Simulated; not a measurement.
**GaPt3 (Pm-3m) under several functionals**

Plane-wave DFT with scalar-relativistic PAW potentials. The same structure was relaxed (cell and atoms, symmetry kept) in separate runs at each level. Whether it is the stable form of this composition wasn't checked. No spin polarisation.

| level | cutoff (eV) | k mesh | V (Å³/atom) | a (Å) |
| --- | --- | --- | --- | --- |
| LDA | 420 | 12×12×12 | 14.420 | 3.864 |
| PBE+D3(BJ) | 420 | 12×12×12 | 14.825 | 3.900 |
| PBE | 420 | 12×12×12 | 15.319 | 3.942 |

Task: Where does PBEsol (420 eV, k mesh 12×12×12) fall?

Result: V (Å³/atom) 14.716, a (Å) 3.890. Its volume is between those of LDA and PBE+D3(BJ). The usual order of volumes, LDA < PBEsol < PBE, holds here (14.420, 14.716, 15.319 Å³/atom). As a rule LDA overbinds; PBEsol, built on the gradient expansion of slowly varying densities, lies between LDA and PBE; PBE's stronger gradient term for exchange weakens bonds. Adding D3 to PBE changes the volume by -3.2 %; the term is attractive, so it pulls cells in. In metals the pairwise form ignores screening by the conduction electrons and often pulls in too far.

Spin–orbit coupling is left out, which can shift energies with elements as heavy as these.

Wall time of the runs with 4 atoms in the input: PBEsol cell relaxation, 28 s on 4 threads; PBE cell relaxation, 52 s on one thread; PBE+D3(BJ) cell relaxation, 62 s on one thread; LDA cell relaxation, 63 s on one thread. They ran on Arm Neoverse N1 or Arm Neoverse V2. Each time covers all that its run computed. The hosts were shared, and the program was a development build.
